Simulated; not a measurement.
# Does ZnCdS2 in P-4m2 form from CdS and ZnS?

Plane-wave DFT with scalar-relativistic PAW potentials, cutoff 420 eV, Γ-centred meshes chosen by cell and gap, Gaussian smearing with energies taken to zero width. Every cell was relaxed (cell and atoms) in a run of its own, within the symmetry of its start. Functional: LDA.

The ternary relaxed to P-4m2, 4 atoms in the computed cell, a = 3.883 Å, c = 5.591 Å; sites (symmetry × multiplicity) Zn -4m2 × 1, Cd -4m2 × 1, S 2mm. × 2.

Total energies hold large constants for each element; a whole number of eV per atom of each element is taken off below, which cancels in a balanced reaction.

| compound | lowest structure computed | structures tried | V (Å³/atom) | gap on mesh (eV) | E (eV per formula unit, common shift removed) |
| --- | --- | --- | --- | --- | --- |
| ZnCdS2 | P-4m2 | 1 | 21.07 | 1.36 | -4.0210 |
| CdS | P6_3mc | 2 | 23.85 | 1.03 | -1.6455 |
| ZnS | F-43m | 3 | 18.58 | 2.13 | -2.4394 |

Balance the reaction and work out its energy at 0 K.

The balance is CdS + ZnS → ZnCdS2. ΔE = 0.064 eV per formula unit, 16.0 meV/atom, and the volume changes by -0.7 %. This form of the ternary lies above these binaries, so at 0 K it is at best metastable, by at least this much: a few tens of meV per atom are within reach of entropy at synthesis temperatures (k_BT is 86 meV at 1000 K), though mixing entropy favours a disordered solid solution, not this ordered cell. Against the elements it is bound by 0.72 eV/atom, 45 times the size of this reaction energy: the binaries together are bound more strongly still, and stability is decided by the small difference. A lower form of a binary that wasn't tried would raise the value, and a lower form of the ternary would lower it.

Run times: 6 timed runs behind this (inputs of 2 to 32 atoms) needed 1.3 to 83 s of wall time each (median 8.5 s), on 1 to 8 threads of Arm Neoverse V2 or Intel Xeon at 2.7 GHz (where recorded). Some hosts were shared, so the times are rough. The program was a development build.
